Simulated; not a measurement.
Wanted: the native input for a run.

| Item | Value |
| --- | --- |
| Task | relaxation of cell and atoms |
| Functional | PBE |
| Dispersion | D3(BJ) |
| Potentials or basis | built-in PAW |
| Cutoff | 420 eV (not typed: the program's choice for these potentials) |
| k mesh | 7 × 7 × 4 |
| Occupations | fermi-dirac, width 0.05 eV |
| Spin | no spin polarisation |

Crystal: InAs.

```
In As
1.0
     4.31140    0.00000    0.00000
    -2.15570    3.73378    0.00000
     0.00000    0.00000    7.08879
In As
2 2
Direct
  0.33333 0.66667 0.00059
  0.66667 0.33333 0.50059
  0.33333 0.66667 0.37491
  0.66667 0.33333 0.87491
```

Measurements of this composition are mostly on another form, of space group No. 216.

The input as run:

input.yaml

```yaml
crystal:
  lattice:
    - [4.3113997005, 0.0, 0.0]
    - [-2.1556998503, 3.7337816665, 0.0]
    - [0.0, 0.0, 7.08878558]
  atoms:
    - { symbol: In, position: [0.3333333333, 0.6666666667, 0.00058814] }
    - { symbol: In, position: [0.6666666667, 0.3333333333, 0.50058814] }
    - { symbol: As, position: [0.3333333333, 0.6666666667, 0.37491186] }
    - { symbol: As, position: [0.6666666667, 0.3333333333, 0.87491186] }
hamiltonian:
  xc: pbe
  pseudopotentials: { kind: paw }
  dispersion: d3bj
kpoints:
  mp_grid: { grid: [7, 7, 4] }
scf:
  occupations: { method: fermi_dirac, width: 0.05 }
output:
  forces: true
  stress: true
relax:
  f_tol: 0.01
  max_steps: 40
  cell: { stress_tol: 0.05 }
```

Potentials or basis: built-in PAW.

Run with:

```console
$ dft run input.yaml --threads 2 --pin off --max-ram 5632MiB --backend cpu --events-out ev --progress --plain --runs-dir out
```

It gave:

| Property | Result |
| --- | --- |
| Relaxed volume | 28.55 Å³/atom |
| Relaxed cell | a = 4.312 Å, b = 4.312 Å, c = 7.093 Å, α = 90.00°, β = 90.00°, γ = 120.00° |
| Space group after relaxing (to 0.05 Å) | P6_3mc (No. 186) |
| Energy gained by relaxing | 0.0 meV/atom |
| Ionic steps | 3 |
| Pressure after relaxing | 0.0 GPa |
| Largest force after relaxing | 0.007 eV/Å |

Caveat: the plane-wave basis is chosen anew once the cell has moved, so the energies of steps on either side of that aren't comparable.

Run time: 19 s on 2 threads of Intel(R) Xeon(R) Processor @ 2.50GHz (Skylake/Cascade Lake) (shared host), peak memory 0.42 GiB.
